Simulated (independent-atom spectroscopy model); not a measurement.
## CdPtF₆: calculated X-ray and electron spectroscopy data

Density 6.33 g/cm³ (from a cell in the Crystallography Open Database); formula mass 422 g/mol; mass fractions Cd 26.7 %, Pt 46.3 %, F 27.0 %.

**X-ray optical constants.** Computed refractive index n = 1 − δ + iβ (Henke tables, independent atoms, no near-edge structure). The attenuation length counts photoabsorption alone, and no critical angle is given where β exceeds 0.3 δ.

```
hν (eV)          δ          β  attenuation length (μm)  critical angle (°)
  183.3  1.357e-02  4.465e-03                    0.121                   –
    374  3.445e-03  1.587e-03                    0.166                   –
  392.4  3.121e-03  1.466e-03                    0.172                   –
 1253.6  5.891e-04  1.722e-04                    0.457                1.97
 2984.3  1.116e-04  2.465e-05                     1.34               0.856
   7770  1.824e-05  1.345e-06                     9.44               0.346
12398.4  7.001e-06  4.706e-07                     16.9               0.214
22162.9  2.261e-06  8.245e-08                     54.0               0.122
```

The total electron density is 1.63 per Å³.

**Photon attenuation.** Calculated by the mixture rule from the Elam, Ravel and Sieber tables (narrow beam).

```csv
hν (keV),μ/ρ (cm²/g),half-value layer (mm),photo (%),coherent (%),incoherent (%)
5.32,443.4,0.00247,98.9,1.1,0.0
15,84.84,0.0129,97.6,2.3,0.1
17.48,57.20,0.0191,97.0,2.8,0.2
96.7,2.970,0.369,91.9,4.2,3.9
100,2.758,0.397,91.6,4.3,4.1
122.1,1.704,0.643,88.6,4.9,6.5
140.5,1.194,0.917,85.5,5.4,9.1
300,0.2371,4.62,55.8,6.9,37.3
356,0.1802,6.08,47.2,6.5,46.3
534,0.1082,10.1,28.9,5.0,66.1
```

**Core-loss edges.** Simulated for a thin specimen: atoms × partial cross section (first Born approximation, Dirac-Hartree-Slater continuum), single scattering, no white lines or giant resonances. Listed are K, p, d and f edges from 35 to 3200 eV; where a pair is split by more than 0.35 of the window only the lower edge is given, and overlap of windows is ignored.

Conditions: 300 keV beam, collection semi-angle 10 mrad, window 100 eV.

| edge (eV) | assignment | relative intensity | cross section (b) |
| --- | --- | --- | --- |
| 52 | Pt O2,3 | 100.0 | 74400 |
| 64 | Cd N2,3 | 43.5 | 32400 |
| 71 | Pt N6,7 | 37.1 | 27600 |
| 315 | Pt N4,5 | 2.8 | 2070 |
| 405 | Cd M4,5 | 13.8 | 10300 |
| 519 | Pt N3 | 0.90 | 666 |
| 618 | Cd M2,3 | 1.6 | 1170 |
| 685 | F K | 6.0 | 745 |
| 2122 | Pt M5 | 0.17 | 125 |
| 2645 | Pt M3 | 0.037 | 27.3 |

**Photoelectron survey.** Peak areas are calculated for a homogeneous solid (computed cross sections, dipole angular factors, TPP-2M paths, tabulated binding energies of the elements, no chemical shifts). The TPP-2M gap parameter is set to 0, which shortens the paths if the solid is an insulator. Listed are full shells bound by more than 14 eV, with kinetic energy above 150 eV and area above 1 % of the strongest (a doublet is listed only if both partners pass the cuts on binding and kinetic energy, and then whole if its stronger partner passes 1 %); Auger lines and the 2s levels of N, O and F are left out, and shallow levels are bands in real solids.

Conditions: photon energy 1253.6 eV, 45° between source and analyser.

Peaks as binding energy (eV) (assignment, relative intensity): 51.7 (Pt 5p3/2, 6.1), 63.9 (Cd 4p, 13.3), 65.3 (Pt 5p1/2, 2.4), 71.2 (Pt 4f7/2, 68.5), 74.5 (Pt 4f5/2, 53.6), 101.7 (Pt 5s, 2.4), 109.8 (Cd 4s, 3.7), 314.6 (Pt 4d5/2, 59.4), 331.6 (Pt 4d3/2, 40.4), 405.2 (Cd 3d5/2, 69.3), 411.9 (Cd 3d3/2, 47.4), 519.4 (Pt 4p3/2, 23.8), 609.1 (Pt 4p1/2, 7.5), 618.4 (Cd 3p3/2, 32.3), 652.6 (Cd 3p1/2, 15.1), 685.4 (F 1s, 100.0), 725.4 (Pt 4s, 5.7), 772.0 (Cd 3s, 8.7).
